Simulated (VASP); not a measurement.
# LiAg (Pm-3m) in VASP: a series of runs

One crystal, LiAg, is run at these levels: PBE; tasks: single point, relaxation of cell and atoms.

All numbers are computed with VASP 6.6.1; they aren't measurements. Logs are shortened: lines on timing, memory, paths and dates and some standing lists are left out, and cuts for length are marked.

## Step 1: Starting point

The structure is cubic, space group Pm-3m (No. 221). The conventional cell has a = 3.179 Å, b = 3.179 Å, c = 3.179 Å, α = 90.00°, β = 90.00°, γ = 90.00°. Li (site symmetry m-3m) has 8 Ag at 2.75 Å as nearest neighbours. Ag (site symmetry m-3m) is surrounded by 8 Li at 2.75 Å.

## Step 2: Single point, PBE

Contents of INCAR:

```
ALGO = Normal
EDIFF = 1E-6
ENCUT = 520
GGA = PE
ISIF = 2
ISMEAR = 0
LASPH = T
LCHARG = T
LELF = T
LREAL = F
LVHAR = T
LWAVE = F
NBANDS = 14
NELM = 80
PREC = Accurate
SIGMA = 0.1
```

Contents of KPOINTS:

```
k-points
0
Gamma
  14 14 14
```

Contents of POSCAR:

```
LiAg
1.0
    3.1793668980      0.0000000000      0.0000000000
    0.0000000000      3.1793668980      0.0000000000
    0.0000000000      0.0000000000      3.1793668980
Li Ag
1 1
Direct
    0.0000000000      0.0000000000      0.0000000000
    0.5000000000      0.5000000000      0.5000000000
```

Potentials or basis: VASP PAW PBE potentials, release 64 (Li_sv, Ag).

Started as:

```sh
cat potpaw_PBE.64/Li_sv/POTCAR potpaw_PBE.64/Ag/POTCAR > POTCAR
mpirun -np 1 vasp_std > vasp.out
```

OUTCAR:

```text
EDIFF = 1E-6
   ENCUT = 520
   GGA = PE
   ISIF = 2
   ISMEAR = 0
   LASPH = T
   LREAL = F
   NELM = 80
   PREC = Accurate

 ion  position               nearest neighbor table
   1  0.000  0.000  0.000-   2 2.75   2 2.75   2 2.75   2 2.75   2 2.75   2 2.75   2 2.75   2 2.75

   2  0.500  0.500  0.500-   1 2.75   1 2.75   1 2.75   1 2.75   1 2.75   1 2.75   1 2.75   1 2.75

  LATTYP: Found a simple cubic cell.
 ALAT       =     3.1793668980

  Lattice vectors:

 A1 = (   3.1793668980,   0.0000000000,   0.0000000000)
 A2 = (   0.0000000000,   3.1793668980,   0.0000000000)
 A3 = (   0.0000000000,   0.0000000000,   3.1793668980)

Analysis of symmetry for initial positions (statically):
=====================================================================
 Subroutine PRICEL returns:
 Original cell was already a primitive cell.

 Routine SETGRP: Setting up the symmetry group for a
 simple cubic supercell.

 Subroutine GETGRP returns: Found 48 space group operations
 (whereof 48 operations were pure point group operations)
 out of a pool of 48 trial point group operations.

The static configuration has the point symmetry O_h .

Analysis of symmetry for dynamics (positions and initial velocities):
=====================================================================
 Subroutine PRICEL returns:
 Original cell was already a primitive cell.

 Routine SETGRP: Setting up the symmetry group for a
 simple cubic supercell.

 Subroutine GETGRP returns: Found 48 space group operations
 (whereof 48 operations were pure point group operations)
 out of a pool of 48 trial point group operations.

The dynamic configuration has the point symmetry O_h .

 Subroutine INISYM returns: Found 48 space group operations
 (whereof 48 operations are pure point group operations),
 and found     1 'primitive' translations

----------------------------------------------------------------------------------------

                                     Primitive cell

  volume of cell :      32.1382

  direct lattice vectors                    reciprocal lattice vectors
     3.179366898  0.000000000  0.000000000     0.314528028  0.000000000  0.000000000
     0.000000000  3.179366898  0.000000000     0.000000000  0.314528028  0.000000000
     0.000000000  0.000000000  3.179366898     0.000000000  0.000000000  0.314528028

  length of vectors
     3.179366898  3.179366898  3.179366898     0.314528028  0.314528028  0.314528028

  position of ions in fractional coordinates (direct lattice)
     0.000000000  0.000000000  0.000000000
     0.500000000  0.500000000  0.500000000

  ion indices of the primitive-cell ions
   primitive index   ion index
                 1           1
                 2           2

----------------------------------------------------------------------------------------

 KPOINTS: k-points

Automatic generation of k-mesh.
 Grid dimensions read from file:
 generate k-points for:   14   14   14

 Generating k-lattice:

  Cartesian coordinates                     Fractional coordinates (reciprocal lattice)
     0.022466288  0.000000000  0.000000000     0.071428571  0.000000000  0.000000000
     0.000000000  0.022466288  0.000000000     0.000000000  0.071428571  0.000000000
     0.000000000  0.000000000  0.022466288     0.000000000  0.000000000  0.071428571

  Length of vectors
     0.022466288  0.022466288  0.022466288

  Shift w.r.t. Gamma in fractional coordinates (k-lattice)
     0.000000000  0.000000000  0.000000000

 Subroutine IBZKPT returns following result:
 ===========================================

 Found    120 irreducible k-points:

 Following reciprocal coordinates:
            Coordinates               Weight
  0.000000  0.000000  0.000000      1.000000
  0.071429  0.000000  0.000000      6.000000
  0.142857  0.000000  0.000000      6.000000
  0.214286  0.000000  0.000000      6.000000
  0.285714  0.000000  0.000000      6.000000
  0.357143  0.000000  0.000000      6.000000
[... 16 lines left out ...]
  0.285714  0.214286  0.000000     24.000000
  0.357143  0.214286  0.000000     24.000000
 [... further k-points ...]
   k-points           NKPTS =    120   k-points in BZ     NKDIM =    120   number of bands    NBANDS=     14
   number of dos      NEDOS =    301   number of ions     NIONS =      2
   total plane-waves  NPLWV =  13824
   dimension x,y,z NGX =    24 NGY =   24 NGZ =   24
   dimension x,y,z NGXF=    48 NGYF=   48 NGZF=   48
   ions per type =               1   1
   NGX,Y,Z   is equivalent  to a cutoff of  12.55, 12.55, 12.55 a.u.
   NGXF,Y,Z  is equivalent  to a cutoff of  25.10, 25.10, 25.10 a.u.
 SYSTEM =  unknown system
   PREC   = accura    normal or accurate (medium, high low for compatibility)
   ISTART =      0    job   : 0-new  1-cont  2-samecut
   ICHARG =      2    charge: 1-file 2-atom 10-const
   ISPIN  =      1    spin polarized calculation?
   LNONCOLLINEAR =      F non collinear calculations
   LSORBIT =      F    spin-orbit coupling
   LASPH  =      T    aspherical Exc in radial PAW
   ENCUT  =  520.0 eV  38.22 Ry    6.18 a.u.   5.91  5.91  5.91*2*pi/ulx,y,z
   NELM   =     80;   NELMIN=  2; NELMDL= -5     # of ELM steps
   EDIFF  = 0.1E-05   stopping-criterion for ELM
   LREAL  =      F    real-space projection
   EDIFFG = 0.1E-04   stopping-criterion for IOM
   NSW    =      0    number of steps for IOM
   IBRION =     -1    ionic relax: 0-MD 1-quasi-New 2-CG
   NFREE  =      0    steps in history (QN), initial steepest desc. (CG)
   ISIF   =      2    stress and relaxation
   ISYM   =      2    0-nonsym 1-usesym 2-fastsym
   POTIM  = 0.5000    time-step for ionic-motion
   TEBEG  =    0.0;   TEEND  =   0.0 temperature during run
   PSTRESS=    0.0 pullay stress
   NELECT =      14.0000    total number of electrons
   NUPDOWN=      -1.0000    fix difference up-down
   EMIN   =  10.00;   EMAX   =-10.00  energy-range for DOS
   EFERMI =   0.00;   METHOD = LEGACY
   ISMEAR =     0;   SIGMA  =   0.10  broadening in eV -4-tet -1-fermi 0-gaus
   EFERMI_NEDOS =   21; number of points for ismear=-14 and -15
   IALGO  =     38    algorithm
   IMIX   =      4    mixing-type and parameters
     AMIX     =   0.40;   BMIX     =  1.00
     AMIX_MAG =   1.60;   BMIX_MAG =  1.00
  volume/ion in A,a.u.               =      16.07       108.44
  Fermi-wavevector in a.u.,A,eV,Ry     =   1.241015  2.345177 20.954564  1.540117
  Thomas-Fermi vector in A             =   2.375430
   LORBIT       =      0    0 simple, 1 ext, 2 COOP (PROOUT), +10 PAW based schemes
   GGA     = PE    functional components
   LHFCALC =     F    Hartree Fock is set to
   AEXX    =    0.0000 exact exchange contribution
   IVDW    =     0    specifies the selected vdW correction
   LEPSILON=     F    determine dielectric tensor
   LRPA    =     F    only Hartree local field effects (RPA)
 non-spin polarized calculation
 Gauss-broadening in eV      SIGMA  =   0.10
  energy-cutoff  :      520.00
  volume of cell :       32.14
 maximum number of plane-waves:       912
 NGX is ok and might be reduce to    24
   NGX = 11   NGY = 11   NGZ = 11

 number of electron      13.9999989 magnetization

 Free energy of the ion-electron system (eV)
  ---------------------------------------------------
  ext. energy  EPLUGINS =         0.00000000
  ---------------------------------------------------
  free energy    TOTEN  =        -5.07124455 eV

  energy without entropy =       -5.06720547  energy(sigma->0) =       -5.06922501

 E-fermi :   5.1176     XC(G=0): -10.1630

 val. band max:        5.1144267476   @ k =   0.5000   0.3571   0.2143
 cond. band min:       5.1271396747   @ k =   0.5000   0.3571   0.0714
 fundamental gap:      0.0127129271
 Fermi energy:         5.1175513425

 k-point     1 :       0.0000    0.0000    0.0000
  band No.  band energies     occupation
      1     -40.7496      2.00000
      2      -0.9205      2.00000
      3      -0.1674      2.00000
      4      -0.1674      2.00000
      5       1.1842      2.00000
      6       1.1842      2.00000
      7       1.1842      2.00000
      8      11.9090      0.00000
      9      11.9090      0.00000
     10      11.9090      0.00000
     11      16.5941      0.00000
     12      16.5941      0.00000
     13      20.8000      0.00000
     14      26.0453      0.00000

 k-point     2 :       0.0714    0.0000    0.0000
  band No.  band energies     occupation
      1     -40.7495      2.00000
      2      -0.8523      2.00000
      3      -0.1592      2.00000
      4      -0.1318      2.00000
      5       1.1566      2.00000
      6       1.1566      2.00000
      7       1.1865      2.00000
      8      11.3571      0.00000
      9      12.0230      0.00000
     10      12.0230      0.00000
     11      16.5917      0.00000
     12      17.1327      0.00000
     13      20.8250      0.00000
     14      25.4180      0.00000

 k-point     3 :       0.1429    0.0000    0.0000
  band No.  band energies     occupation
      1     -40.7488      2.00000
      2      -0.6782      2.00000
      3      -0.1361      2.00000
      4       0.0023      2.00000
      5       1.0807      2.00000
      6       1.0807      2.00000
      7       1.1931      2.00000
      8      10.1612      0.00000
      9      12.3582      0.00000
     10      12.3582      0.00000
     11      16.5847      0.00000
     12      18.1718      0.00000
     13      20.9874      0.00000
     14      23.9320      0.00000
[... 324 lines left out ...]
 k-point    23 :       0.2857    0.2143    0.0000
  band No.  band energies     occupation
      1     -40.7451      2.00000
      2      -0.0836      2.00000
      3       0.3452      2.00000
      4       0.4955      2.00000
      5       0.8942      2.00000
      6       1.0290      2.00000
      7       1.2992      2.00000
      8       7.6771      0.00000
      9      10.7620      0.00000
     10      14.4374      0.00000
     11      15.8724      0.00000
     12      19.1083      0.00000
     13      20.9028      0.00000
     14      21.4467      0.00000

 k-point    24 :       0.3571    0.2143    0.0000
  band No.  band energies     occupation
      1     -40.7442      2.00000
      2      -0.0308      2.00000
      3       0.3199      2.00000
      4       0.5009      2.00000
      5       0.8040      2.00000
      6       1.0421      2.00000
      7       2.0300      2.00000
      8       6.4690      0.00000
      9      11.2825      0.00000
     10      14.8604      0.00000
     11      15.1995      0.00000
     12      19.1537      0.00000
     13      19.7551      0.00000
     14      20.7981      0.00000

 [... further k-points ...]

------------------------ aborting loop because EDIFF is reached ----------------------------------------

  FORCE on cell =-STRESS in cart. coord.  units (eV):
  Direction    XX          YY          ZZ          XY          YZ          ZX
  --------------------------------------------------------------------------------------
  -------------------------------------------------------------------------------------
  Total       -0.0156736     -0.0156736     -0.0156736      0.0000000     -0.0000000      0.0000000
  in kB       -0.7813717     -0.7813717     -0.7813717      0.0000000     -0.0000000      0.0000000
  external PRESSURE =      -0.7813717 kB  Pullay stress =       0.0000000 kB

 VOLUME and BASIS-vectors are now :
 -----------------------------------------------------------------------------
  energy-cutoff  :      520.00
  volume of cell :       32.14
      direct lattice vectors                 reciprocal lattice vectors
     3.179366898  0.000000000  0.000000000     0.314528028  0.000000000  0.000000000
     0.000000000  3.179366898  0.000000000     0.000000000  0.314528028  0.000000000
     0.000000000  0.000000000  3.179366898     0.000000000  0.000000000  0.314528028

 POSITION                                       TOTAL-FORCE (eV/Angst)
 -----------------------------------------------------------------------------------
      0.00000      0.00000      0.00000         0.000000      0.000000      0.000000
      1.58968      1.58968      1.58968         0.000000      0.000000      0.000000
 -----------------------------------------------------------------------------------
    total drift:                                0.000000     -0.000000     -0.000000

  FREE ENERGIE OF THE ION-ELECTRON SYSTEM (eV)
  ---------------------------------------------------
  free  energy   TOTEN  =        -5.0712445490 eV

  energy  without entropy=       -5.0672054739  energy(sigma->0) =       -5.06922501
```

Wall time 30 s (1 thread of Intel Xeon Platinum 8175M at 2.50GHz (Skylake/Cascade Lake), shared host); peak memory 0.17 GiB.

What came out:

```
Free energy            : -5.0712 eV
Band gap on the k mesh : none (metal or under the smearing width)
```

Levels at points of the mesh, in eV from the Fermi level:
```csv
k point,band 3,band 4,band 5,band 6,band 7,band 8,band 9,band 10,band 11,band 12
"(0.00, 0.00, 0.00)",-5.28,-5.28,-3.93,-3.93,-3.93,6.79,6.79,6.79,11.48,11.48
"(0.50, 0.00, 0.00)",-5.12,-4.44,-4.44,-3.89,-1.68,-1.32,11.30,11.30,11.41,11.81
"(0.50, 0.50, 0.00)",-4.93,-4.32,-4.32,-3.48,0.13,0.13,2.34,6.57,11.57,14.21
"(0.50, 0.50, 0.50)",-5.29,-5.29,-3.45,-3.45,4.33,4.33,4.33,6.17,6.17,6.17
```

Caveat: the cutoff is under 1.25 times the usual one of these potentials, so pressure, stress and relaxed cells hold a basis-set (Pulay) error.

## Step 3: Relaxation of cell and atoms, PBE

This run uses another cell than the first one, of 15.90 Å³/atom, 0.989 times its volume.

Contents of INCAR:

```
SYSTEM = LiAg
  PREC = Accurate
  ENCUT = 600
  EDIFF = 1E-6
  ISMEAR = 0
  SIGMA = 0.1
  LREAL = .FALSE.
  LASPH = .TRUE.
  NELM = 80
  ALGO = Normal
  ISIF = 3
  LWAVE = .FALSE.
  LCHARG = .FALSE.
  GGA = PE
  IBRION = 2
  NSW = 100
  EDIFFG = -0.005
```

Contents of KPOINTS:

```
regular mesh
0
G
  14 14 14
  0 0 0
```

Contents of POSCAR:

```
LiAg
1.0
    3.1680000000      0.0000000000      0.0000000000
    0.0000000000      3.1680000000      0.0000000000
    0.0000000000      0.0000000000      3.1680000000
Li Ag
1 1
Direct
    0.0000000000      0.0000000000      0.0000000000
    0.5000000000      0.5000000000      0.5000000000
```

Potentials or basis: VASP PAW PBE potentials, release 64 (Li_sv, Ag).

Started as:

```sh
cat potpaw_PBE.64/Li_sv/POTCAR potpaw_PBE.64/Ag/POTCAR > POTCAR
mpirun -np 1 vasp_std > vasp.out
```

It took 1.8 min on 1 thread of Intel Xeon Platinum 8175M at 2.50GHz (Skylake/Cascade Lake), shared host; peak memory 0.2 GiB.

Results (log left out):

| Quantity | Value |
| --- | --- |
| Free energy | -5.0706 eV |
| Relaxed volume | 16.05 Å³/atom |
| Relaxed cell | a = 3.178 Å, b = 3.178 Å, c = 3.178 Å, α = 90.00°, β = 90.00°, γ = 90.00° |
| Space group after relaxing (to 0.05 Å) | Pm-3m (No. 221) |
| Energy gained by relaxing | 0.1 meV/atom |
| Ionic steps | 3 |
| Pressure after relaxing | 0.0 GPa |
| Band gap on the k mesh | none (metal or under the smearing width) |

Step by step:
```csv
step,energy change (eV),largest force (eV/Å),pressure (GPa),volume (Å³)
1,0.0000,0.0000,0.32,31.79
2,-0.0002,0.0000,0.16,31.94
3,-0.0002,0.0000,-0.03,32.09
```

Final structure:
```cif
data_structure
_symmetry_space_group_name_H-M 'P 1'
_symmetry_Int_Tables_number 1
_cell_length_a 3.1779
_cell_length_b 3.1779
_cell_length_c 3.1779
_cell_angle_alpha 90.000
_cell_angle_beta 90.000
_cell_angle_gamma 90.000
_cell_volume 32.09
loop_
_atom_site_label
_atom_site_type_symbol
_atom_site_fract_x
_atom_site_fract_y
_atom_site_fract_z
_atom_site_occupancy
Li1 Li 0.00000 0.00000 0.00000 1
Ag1 Ag 0.50000 0.50000 0.50000 1
```

Levels at points of the mesh, in eV from the Fermi level:
```csv
k point,band 5,band 6,band 7,band 8,band 9,band 10
"(0.00, 0.00, 0.00)",-3.93,-3.93,-3.93,6.80,6.80,6.80
"(0.50, 0.00, 0.00)",-4.45,-3.89,-1.68,-1.32,11.31,11.31
"(0.50, 0.50, 0.00)",-4.32,-3.48,0.13,0.13,2.34,6.58
"(0.50, 0.50, 0.50)",-3.45,-3.45,4.33,4.33,4.33,6.18
```

Caveat: the cutoff is under 1.25 times the usual one of these potentials, so pressure, stress and relaxed cells hold a basis-set (Pulay) error. Zero-point motion and thermal expansion aren't in these numbers.
